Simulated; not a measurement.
# GaP: Y on a Ga site

What does Y on a Ga site do to the electrons of GaP? The defect is relaxed in a supercell and its densities are compared with the perfect crystal's.

Program: an electronic-structure code. Level of theory: DFT PBE, scalar-relativistic, plane waves, PAW. These are calculated values, not measurements.

## Step 1: The structure to begin with

The structure is cubic, space group F-43m (No. 216). The conventional cell has a = 5.451 Å, b = 5.451 Å, c = 5.451 Å, α = 90.00°, β = 90.00°, γ = 90.00°. Ga (site symmetry -43m) is surrounded by 4 P at 2.36 Å. P (site symmetry -43m) is surrounded by 4 Ga at 2.36 Å.

Coordinates:

```cif
data_structure
_symmetry_space_group_name_H-M 'F-43m'
_symmetry_Int_Tables_number 216
_cell_length_a 5.4505
_cell_length_b 5.4505
_cell_length_c 5.4505
_cell_angle_alpha 90.000
_cell_angle_beta 90.000
_cell_angle_gamma 90.000
_cell_volume 161.92
loop_
_atom_site_label
_atom_site_type_symbol
_atom_site_symmetry_multiplicity
_atom_site_Wyckoff_symbol
_atom_site_fract_x
_atom_site_fract_y
_atom_site_fract_z
_atom_site_occupancy
Ga1 Ga 4 a 0.00000 0.00000 0.00000 1
P1 P 4 c 0.25000 0.75000 0.75000 1
```

The runs take a perfect supercell of 54 atoms; the defect goes to fractional position (0.000, 0.000, 0.000).

## Step 2: The perfect supercell

The input, input.yaml:

```yaml
crystal:
  lattice:
    - [0.0, 8.17575, 8.17575]
    - [8.17575, 0.0, 8.17575]
    - [8.17575, 8.17575, 0.0]
  atoms:
    - { symbol: Ga, position: [0.0, 0.0, 0.0] }
    - { symbol: Ga, position: [0.0, 0.0, 0.333333] }
    - { symbol: Ga, position: [0.0, 0.0, 0.666667] }
    - { symbol: Ga, position: [0.0, 0.333333, 0.0] }
    - { symbol: Ga, position: [0.0, 0.333333, 0.333333] }
    - { symbol: Ga, position: [0.0, 0.333333, 0.666667] }
    - { symbol: Ga, position: [0.0, 0.666667, 0.0] }
    - { symbol: Ga, position: [0.0, 0.666667, 0.333333] }
    - { symbol: Ga, position: [0.0, 0.666667, 0.666667] }
    - { symbol: Ga, position: [0.333333, 0.0, 0.0] }
    - { symbol: Ga, position: [0.333333, 0.0, 0.333333] }
    - { symbol: Ga, position: [0.333333, 0.0, 0.666667] }
    - { symbol: Ga, position: [0.333333, 0.333333, 0.0] }
    - { symbol: Ga, position: [0.333333, 0.333333, 0.333333] }
    - { symbol: Ga, position: [0.333333, 0.333333, 0.666667] }
    - { symbol: Ga, position: [0.333333, 0.666667, 0.0] }
    - { symbol: Ga, position: [0.333333, 0.666667, 0.333333] }
    - { symbol: Ga, position: [0.333333, 0.666667, 0.666667] }
    - { symbol: Ga, position: [0.666667, 0.0, 0.0] }
    - { symbol: Ga, position: [0.666667, 0.0, 0.333333] }
    - { symbol: Ga, position: [0.666667, 0.0, 0.666667] }
    - { symbol: Ga, position: [0.666667, 0.333333, 0.0] }
    - { symbol: Ga, position: [0.666667, 0.333333, 0.333333] }
    - { symbol: Ga, position: [0.666667, 0.333333, 0.666667] }
    - { symbol: Ga, position: [0.666667, 0.666667, 0.0] }
    - { symbol: Ga, position: [0.666667, 0.666667, 0.333333] }
    - { symbol: Ga, position: [0.666667, 0.666667, 0.666667] }
    - { symbol: P, position: [0.083333, 0.083333, 0.083333] }
    - { symbol: P, position: [0.083333, 0.083333, 0.416667] }
    - { symbol: P, position: [0.083333, 0.083333, 0.75] }
    - { symbol: P, position: [0.083333, 0.416667, 0.083333] }
    - { symbol: P, position: [0.083333, 0.416667, 0.416667] }
    - { symbol: P, position: [0.083333, 0.416667, 0.75] }
    - { symbol: P, position: [0.083333, 0.75, 0.083333] }
    - { symbol: P, position: [0.083333, 0.75, 0.416667] }
    - { symbol: P, position: [0.083333, 0.75, 0.75] }
    - { symbol: P, position: [0.416667, 0.083333, 0.083333] }
    - { symbol: P, position: [0.416667, 0.083333, 0.416667] }
    - { symbol: P, position: [0.416667, 0.083333, 0.75] }
    - { symbol: P, position: [0.416667, 0.416667, 0.083333] }
    - { symbol: P, position: [0.416667, 0.416667, 0.416667] }
    - { symbol: P, position: [0.416667, 0.416667, 0.75] }
    - { symbol: P, position: [0.416667, 0.75, 0.083333] }
    - { symbol: P, position: [0.416667, 0.75, 0.416667] }
    - { symbol: P, position: [0.416667, 0.75, 0.75] }
    - { symbol: P, position: [0.75, 0.083333, 0.083333] }
    - { symbol: P, position: [0.75, 0.083333, 0.416667] }
    - { symbol: P, position: [0.75, 0.083333, 0.75] }
    - { symbol: P, position: [0.75, 0.416667, 0.083333] }
    - { symbol: P, position: [0.75, 0.416667, 0.416667] }
    - { symbol: P, position: [0.75, 0.416667, 0.75] }
    - { symbol: P, position: [0.75, 0.75, 0.083333] }
    - { symbol: P, position: [0.75, 0.75, 0.416667] }
    - { symbol: P, position: [0.75, 0.75, 0.75] }
basis:
  ecutwfc: 420
  fft_grid_basis: typed
kpoints:
  mp_grid: { grid: [1, 1, 1] }
hamiltonian:
  xc: pbe
  pseudopotentials: { kind: paw }
scf:
  occupations: { method: gaussian, width: 0.05 }
output:
  forces: true
  stress: false
  eigenvalues: true
  bader: false
  write_density: true
  volumetric_format: npy
```

Run with:

```
$ dft run input.yaml --threads 8 --pin off --max-ram 16384MiB --backend cpu --events-out ev --progress --plain --runs-dir out
```

Output, shortened:

```text
Warning: the atoms were moved onto the symmetric positions of the space group found under crystal.symmetry.tolerance 1.0e-5 (fractional; no operation is sought that the atoms, as they stand in a round, miss by more than twice it, and no atom is moved by as much as it), and the run uses [...]
Warning: RAYON_NUM_THREADS=8 ignored (pool sized by the plan → 8); use --threads N
[...]
Pseudopotentials: kind: paw
Pseudopotential: Ga, paw, valence charge 13, recommended cutoff 420 eV (normal), Ga.paw
Pseudopotential: P, paw, valence charge 5, recommended cutoff 420 eV (normal), P.paw
Functional definition: PBE
[...]
Crystal: 54 atoms, lattice volume = 1092.981 Å³
Basis set: ecut = 420 eV, 21331 PW (Γ), exchange–correlation on 160×160×160 points (8 copies of the dense FFT grid, shifted against one another)
[...]
k-points: 1
[...]
SCF iter   1: F=—  HF=-122554.375155 eV  |F-HF|=—  |Δ(HF+E_count)|=         —  Δρ=4.86e-3  dr2=3.73e-1  ethr=1.77e-3  ⟨swp⟩=9.0  Hψ=1367  notcnv=0
[...]
SCF iter   8: F=-122554.278903 eV  HF=-122554.278903 eV  |F-HF|=1.02e-8  |Δ(HF+E_count)|=   3.11e-7  Δρ=5.12e-7  dr2=1.89e-9  ethr=1.03e-11  ⟨swp⟩=2.0  Hψ=792  notcnv=0
[...]
SCF converged after 8 iterations
Free energy (F): -122554.278903 eV
[...]
E sigma→0 (E₀):  -122554.278903 eV
Fermi energy:    8.056502 eV
[...]
--- Forces (eV/Å), atoms counted from 1 ---
  atom   1  Ga    -0.00000000    -0.00000000    -0.00000000
  atom   2  Ga    -0.00000000     0.00000000    -0.00000000
  atom   3  Ga    -0.00000000     0.00000000    -0.00000000
  atom   4  Ga    -0.00000000    -0.00000000    -0.00000000
  atom   5  Ga    -0.00000000     0.00000000    -0.00000000
  atom   6  Ga    -0.00000000    -0.00000000    -0.00000000
  atom   7  Ga    -0.00000000    -0.00000000     0.00000000
  atom   8  Ga    -0.00000000    -0.00000000     0.00000000
[...]
--- Band table (eV) ---
[...]
```

Wall time 2 s (8 threads of Intel Xeon 6975P-C (Granite Rapids), shared host); peak memory 1.4 GiB.

## Step 3: Relaxing the defect cell

Atoms within 3.2 Å of the site are nudged at random by about 0.03 Å and given small starting moments, so that symmetry and spin can break.

input.yaml, as its differences from that of step 2:

```diff
@@ -6,3 +6,3 @@
   atoms:
-    - { symbol: Ga, position: [0.0, 0.0, 0.0] }
+    - { symbol: "Y", position: [-0.000444313, 0.0035504797, -0.0007618124], spin: 0.5 }
     - { symbol: Ga, position: [0.0, 0.0, 0.333333] }
@@ -33,5 +33,5 @@
     - { symbol: Ga, position: [0.666667, 0.666667, 0.666667] }
-    - { symbol: P, position: [0.083333, 0.083333, 0.083333] }
+    - { symbol: P, position: [0.0828161196, 0.0811157826, 0.0857138114], spin: 0.5 }
     - { symbol: P, position: [0.083333, 0.083333, 0.416667] }
-    - { symbol: P, position: [0.083333, 0.083333, 0.75] }
+    - { symbol: P, position: [0.0871885547, 0.0816925792, 0.747900845], spin: 0.5 }
     - { symbol: P, position: [0.083333, 0.416667, 0.083333] }
@@ -39,3 +39,3 @@
     - { symbol: P, position: [0.083333, 0.416667, 0.75] }
-    - { symbol: P, position: [0.083333, 0.75, 0.083333] }
+    - { symbol: P, position: [0.0818296171, 0.753604089, 0.0829816223], spin: 0.5 }
     - { symbol: P, position: [0.083333, 0.75, 0.416667] }
@@ -51,3 +51,3 @@
     - { symbol: P, position: [0.416667, 0.75, 0.75] }
-    - { symbol: P, position: [0.75, 0.083333, 0.083333] }
+    - { symbol: P, position: [0.7471502021, 0.0825320617, 0.0828104899], spin: 0.5 }
     - { symbol: P, position: [0.75, 0.083333, 0.416667] }
@@ -60,2 +60,4 @@
     - { symbol: P, position: [0.75, 0.75, 0.75] }
+magnetization:
+  spin_polarized: true
 basis:
@@ -73,5 +75,10 @@
   stress: false
-  eigenvalues: true
+  eigenvalues: false
   bader: false
-  write_density: true
+  write_density: false
   volumetric_format: npy
+  populations: true
+relax:
+  adjacent_minimum: "off"
+  max_steps: 25
+  f_tol: 0.05
```

Run with:

```
$ dft run input.yaml --threads 8 --pin off --max-ram 16384MiB --backend cpu --events-out ev --progress --plain --runs-dir out
```

Output:

```text
settings of this run that can trade accuracy for cost: output.eigenvalues: false. Do not mix this run's numbers with those of runs without the same settings; the input reference describes each key
Warning: RAYON_NUM_THREADS=8 ignored (pool sized by the plan → 8); use --threads N
Engine: dft, x86_64-unknown-linux-gnu
Pseudopotentials: kind: paw
Pseudopotential: Y, paw, valence charge 11, recommended cutoff 420 eV (normal), Y.paw
Pseudopotential: Ga, paw, valence charge 13, recommended cutoff 420 eV (normal), Ga.paw
Pseudopotential: P, paw, valence charge 5, recommended cutoff 420 eV (normal), P.paw
Functional definition: PBE
  parameter kappa = 0.804
  parameter beta = 0.06672455060314922
  exchange = pbe_x(kappa = kappa, mu = beta*pi^2/3)
  correlation = pbe_c(beta = beta)
Crystal: 54 atoms, lattice volume = 1092.981 Å³
Basis set: ecut = 420 eV, 21331 PW (Γ), exchange–correlation on 160×160×160 points (8 copies of the dense FFT grid, shifted against one another)
Bands: 298, of which v1, the nominal top of the filled ones, is band 242 counted from 1 (241 counted from 0)
Symmetry: 1 space group operations
Space group: P1 (ITA 1), of the structure as read, at distance tolerance 1.0e-4 Å
Magnetic group: BNS 1.1 (UNI 1), of the structure as read, at distance tolerance 1.0e-4 Å
k-points: 1
Non-local potential: Y, projectors of the file, l = 0: 3, l = 1: 2, l = 2: 2, l = 3: 1
Non-local potential: Ga, projectors of the file, l = 0: 2, l = 1: 2, l = 2: 3, l = 3: 1
Non-local potential: P, projectors of the file, l = 0: 2, l = 1: 2, l = 2: 2
PAW form: soft (Blöchl's): semilocal exchange-correlation on the pseudo side does not see the compensation charge
PAW one-centre angular grid: Y, 590 points (default); XC on 64 Gauss nodes
PAW one-centre angular grid: Ga, 590 points (default); XC on 64 Gauss nodes
PAW one-centre angular grid: P, 110 points (default); XC on 64 Gauss nodes
Initial density: superposition of atomic densities (chi_scale 0.1, normalization cell, long waves kept (reshape's long-wave potential 0.15 eV rms))
Starting moments: Σ|m| = 2.5 μB on 5 of 54 sites
Initial wavefunctions: pseudopotential atomic-orbital guess
Functional: x = pbe(κ = 0.804, μ = 0.2195149727645171), c = pbe(β = 0.06672455060314922)
SCF iter   1: F=—  HF=-122616.225613 eV  |F-HF|=—  |Δ(HF+E_count)|=         —  Δρ=2.73e-2 (↑2.55e-2 ↓2.73e-2)  dr2=5.54e1  dr2_m=1.15e-1  M=0.000 μB ∫|m|=0.703 μB  β_m=0.30  ethr=3.10e-3  ⟨swp⟩=7.0  Hψ=2427  notcnv=0
Mixer restart at iter 1: flushing history
preconditioner: auto → Resta (q_TF=auto, 2.382 Å⁻¹)  ε∞=4.7  [insulator: Δε(μ)=0.677 eV  Ē_g=12.826 eV  σ=0.050 eV  W_gap=1.00  n_scr=258 (ndim 8)  ℏωp=24.5 eV  f_vac=0.000  D(μ)=0.00/eV (n_scr^D=0)  ε∞_Penn≈4.7]
spin=Collinear: Resta preconditioning applied to the charge; magnetization (m = ρ↑ − ρ↓) channel mixes plain (no charge-response kernel on spin).
SCF iter   2: F=—  HF=-122616.297021 eV  |F-HF|=—  |Δ(HF+E_count)|=   7.14e-2  Δρ=1.95e-2 (↑1.82e-2 ↓1.95e-2)  dr2=2.26e1  dr2_m=6.37e-2  M=0.000 μB ∫|m|=0.543 μB  β_m=0.55  ethr=3.10e-3  ⟨swp⟩=3.0  Hψ=814  notcnv=0  defer=100
SCF iter   3: F=—  HF=-122619.344152 eV  |F-HF|=—  |Δ(HF+E_count)|=    3.05e0  Δρ=5.44e-3 (↑5.12e-3 ↓5.44e-3)  dr2=1.51e0  dr2_m=4.39e-3  M=0.000 μB ∫|m|=0.192 μB  β_m=0.60  ethr=3.10e-3  ⟨swp⟩=3.0  Hψ=820  notcnv=0  defer=100
SCF iter   4: F=—  HF=-122619.414094 eV  |F-HF|=—  |Δ(HF+E_count)|=   6.99e-2  Δρ=2.14e-3 (↑2.13e-3 ↓2.14e-3)  dr2=2.50e-1  dr2_m=3.16e-4  M=0.000 μB ∫|m|=0.072 μB  β_m=0.63  ethr=3.12e-4  ⟨swp⟩=4.0  Hψ=1190  notcnv=0  defer=100
SCF iter   5: F=—  HF=-122619.466114 eV  |F-HF|=—  |Δ(HF+E_count)|=         —  Δρ=7.17e-4 (↑7.17e-4 ↓6.99e-4)  dr2=3.01e-2  dr2_m=4.45e-5  M=0.000 μB ∫|m|=0.022 μB  β_m=0.63  ethr=5.16e-5  ⟨swp⟩=2.0  Hψ=1084  notcnv=0  defer=100
SCF iter   6: F=—  HF=-122619.502536 eV  |F-HF|=—  |Δ(HF+E_count)|=   3.64e-2  Δρ=3.88e-4 (↑3.88e-4 ↓3.82e-4)  dr2=8.20e-3  dr2_m=9.85e-6  M=0.000 μB ∫|m|=0.010 μB  β_m=0.81  ethr=6.22e-6  ⟨swp⟩=2.0  Hψ=812  notcnv=0  defer=100
[... 120 lines left out ...]
    - { symbol: Ga, position: [0.666551514138865, 0.666604320193292, 0.6665502999823804] }
    - { symbol: P, position: [0.09199085820212125, 0.09211088917434479, 0.09196859484070212] }
    - { symbol: P, position: [0.0828177803633678, 0.08282818335236254, 0.41714786821437433] }
    - { symbol: P, position: [0.09199011974317102, 0.09213161827765888, 0.7238279498549515] }
    - { symbol: P, position: [0.08280162024869164, 0.41726738539159525, 0.08281258862144703] }
    - { symbol: P, position: [0.08281298605880838, 0.4172806456213256, 0.4170863451452476] }
    - { symbol: P, position: [0.08328870903133825, 0.41635431147752633, 0.7501694431515191] }
    - { symbol: P, position: [0.09185031801913823, 0.7244267987599217, 0.09183970005018549] }
    - { symbol: P, position: [0.08329743347689855, 0.750209392669028, 0.41628629246167] }
    - { symbol: P, position: [0.08328136068853492, 0.7502058197568606, 0.7501853091028124] }
    - { symbol: P, position: [0.4171552301817145, 0.0828349047005214, 0.08281647480127022] }
    - { symbol: P, position: [0.4171557633859224, 0.08282627580591606, 0.41718775208585285] }
    - { symbol: P, position: [0.4163083218023627, 0.08328946852037539, 0.7501933400371152] }
    - { symbol: P, position: [0.41708626153640427, 0.41728446491859483, 0.08280117584911506] }
    - { symbol: P, position: [0.41667453797263737, 0.4166764338613453, 0.41667399851997333] }
    - { symbol: P, position: [0.4166714178119106, 0.4166738075193976, 0.7499557988325296] }
    - { symbol: P, position: [0.41629153783367595, 0.7502183328762893, 0.08327873941328934] }
    - { symbol: P, position: [0.41667388865585375, 0.7499526647065872, 0.4166729353433477] }
    - { symbol: P, position: [0.41628795647874284, 0.7502054186747967, 0.7501811797655701] }
    - { symbol: P, position: [0.7237925550706843, 0.0921405621065382, 0.09203483650679217] }
    - { symbol: P, position: [0.7501948060863444, 0.08328765624298445, 0.41630741479288164] }
    - { symbol: P, position: [0.7501842062833085, 0.083287528572626, 0.750186035315938] }
    - { symbol: P, position: [0.7501642044230632, 0.4163526012012446, 0.08329372724299478] }
    - { symbol: P, position: [0.7499581844757814, 0.4166745773282397, 0.41667064675156507] }
    - { symbol: P, position: [0.7501687928926477, 0.41635211107526504, 0.7501586676408498] }
    - { symbol: P, position: [0.7501756298374745, 0.7502091191093126, 0.08329252519476449] }
    - { symbol: P, position: [0.7501910207670337, 0.7502056192607023, 0.41629174896898613] }
    - { symbol: P, position: [0.7499889665868033, 0.7499990742875061, 0.7499893647722198] }
--- Löwdin populations: 54 sites ---
  site symbol       q [e]    m [muB]
     0      Y     10.3038     0.0000
     1     Ga     12.9353     0.0000
     2     Ga     12.9354     0.0000
     3     Ga     12.9353     0.0000
     4     Ga     12.8958     0.0000
     5     Ga     12.9354     0.0000
     6     Ga     12.9352    -0.0000
     7     Ga     12.9353    -0.0000
     8     Ga     12.8995     0.0000
     9     Ga     12.9354     0.0000
    10     Ga     12.8958     0.0000
    11     Ga     12.9354     0.0000
    12     Ga     12.8958     0.0000
    13     Ga     12.8958     0.0000
    14     Ga     12.9029    -0.0000
    15     Ga     12.9353    -0.0000
    16     Ga     12.9028     0.0000
    17     Ga     12.9029    -0.0000
    18     Ga     12.9354     0.0000
    19     Ga     12.9354     0.0000
    20     Ga     12.8994     0.0000
    21     Ga     12.9354     0.0000
    22     Ga     12.9029    -0.0000
    23     Ga     12.9029    -0.0000
    24     Ga     12.8995     0.0000
    25     Ga     12.9029     0.0000
    26     Ga     12.8995     0.0000
    27      P      5.1571    -0.0000
    28      P      5.0233     0.0000
    29      P      5.1571    -0.0000
    30      P      5.0234     0.0000
    31      P      5.0234     0.0000
    32      P      5.0471     0.0000
    33      P      5.1570     0.0000
    34      P      5.0471    -0.0000
    35      P      5.0471     0.0000
    36      P      5.0233    -0.0000
    37      P      5.0232    -0.0000
    38      P      5.0471     0.0000
    39      P      5.0233     0.0000
    40      P      5.0480    -0.0000
    41      P      5.0480    -0.0000
    42      P      5.0471     0.0000
    43      P      5.0480    -0.0000
    44      P      5.0471     0.0000
    45      P      5.1571    -0.0000
    46      P      5.0471     0.0000
    47      P      5.0471     0.0000
    48      P      5.0471     0.0000
    49      P      5.0480    -0.0000
    50      P      5.0471     0.0000
    51      P      5.0471    -0.0000
    52      P      5.0471     0.0000
    53      P      5.0502    -0.0000
  spilling = 0.002683 (of n_electrons = 484.000000)
settings of this run that can trade accuracy for cost: output.eigenvalues: false. Do not mix this run's numbers with those of runs without the same settings; the input reference describes each key
```

Run time: 16 s. Hardware: 8 threads of Intel Xeon 6975P-C (Granite Rapids), shared host; peak memory 2.2 GiB.

```
step  energy from step 1 (eV)  largest force component (eV/Å)
   1                    0.000                           2.477
   2                   -1.535                           0.514
   3                   -1.606                           0.157
   4                   -1.617                           0.005
```

[end of part 1 of 3]
